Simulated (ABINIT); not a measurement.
HfS2:

```
CELL_PARAMETERS angstrom
3.63966 0.00000 0.00000
-1.81983 3.15204 0.00000
0.00000 0.00000 6.05556
ATOMIC_POSITIONS crystal
Hf 0.00000 0.00000 0.00000
S 0.33333 0.66667 0.23605
S 0.66667 0.33333 0.76395
```

The cell is a database's computed one.

Base run:

```yaml
Program: ABINIT 10.8.3 (patched build)
Functional: LDA-VWN
Potentials_or_basis: PseudoDojo NC SR LDA v0.4.1 standard
Cutoff: 789 eV
k_mesh: 8 × 8 × 5
Occupations: fermi-dirac, width 0.05 eV
Spin: no spin polarisation
```

Its results: band gap on the k mesh 1.07 eV, indirect (least direct gap 1.78 eV); pressure -4.7 GPa; largest force 0.310 eV/Å.

Question: The run is repeated on the same cell with these changes: functional from LDA-VWN to r2SCAN; potentials or basis from PseudoDojo NC SR LDA v0.4.1 standard to PseudoDojo NC SR PBE v0.5 standard; cutoff from 789 eV to 952 eV. What comes out?

Answer: Band gap on the k mesh 1.51 eV, indirect (least direct gap 2.24 eV); pressure -0.1 GPa; largest force 0.036 eV/Å.

Caveats: spin-orbit coupling is left out, which moves the levels of the heavy elements; a meta-GGA on potentials with a model core is unreliable (some runs); the potentials were made for another functional, which shifts forces and pressure (some runs).

Wall times with 3 atoms in the input: LDA-VWN band structure, 3.7 min; r2SCAN band structure, 29 min. They ran on one thread of Arm Neoverse V2. Launch command: `abinit run.abi > log 2>&1`. Each time covers all that its run computed. The hosts were shared with other jobs, which can slow a run.
